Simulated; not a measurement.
A run of the program is set up as follows.

File input.yaml:

```yaml
crystal:
  lattice:
    - [4.0365, 0.0, 0.0]
    - [-2.01825, 3.4957115424, 0.0]
    - [0.0, 0.0, 5.1262]
  atoms:
    - { symbol: Te, position: [0.6666666667, 0.3333333333, 0.75] }
    - { symbol: Te, position: [0.3333333333, 0.6666666667, 0.25] }
    - { symbol: Pd, position: [0.0, 0.0, 0.0] }
kpoints:
  mp_grid: { grid: [8, 8, 5] }
scf:
  occupations: { method: fermi_dirac, width: 0.05 }
hamiltonian:
  xc: pbesol
  pseudopotentials: { kind: all_electron, lapw: { basis_error: 0.002 } }
output:
  forces: true
  stress: true
relax:
  f_tol: 0.02
  max_steps: 60
  cell: { p_target: 30 }
```

Potentials or basis: all-electron LAPW, scalar-relativistic.

Launch:

```bash
$ dft run input.yaml --threads 2 --pin off --max-ram 8192MiB --backend cpu --events-out ev --progress --plain --runs-dir out
```

(1) Estimate the space group after relaxing (to 0.05 Å).

(2) Estimate the relaxed volume.

Results:

(1) P-3m1 (No. 164).

(2) 19.17 Å³/atom.

Caveat: the volume moved by over 15 %.

The PBEsol cell relaxation behind this (3 atoms in its input) took 65 s (wall time) on 2 threads of Arm Neoverse V2, with a peak memory of 0.5 GiB. The host was shared with other jobs. The program was a development build.
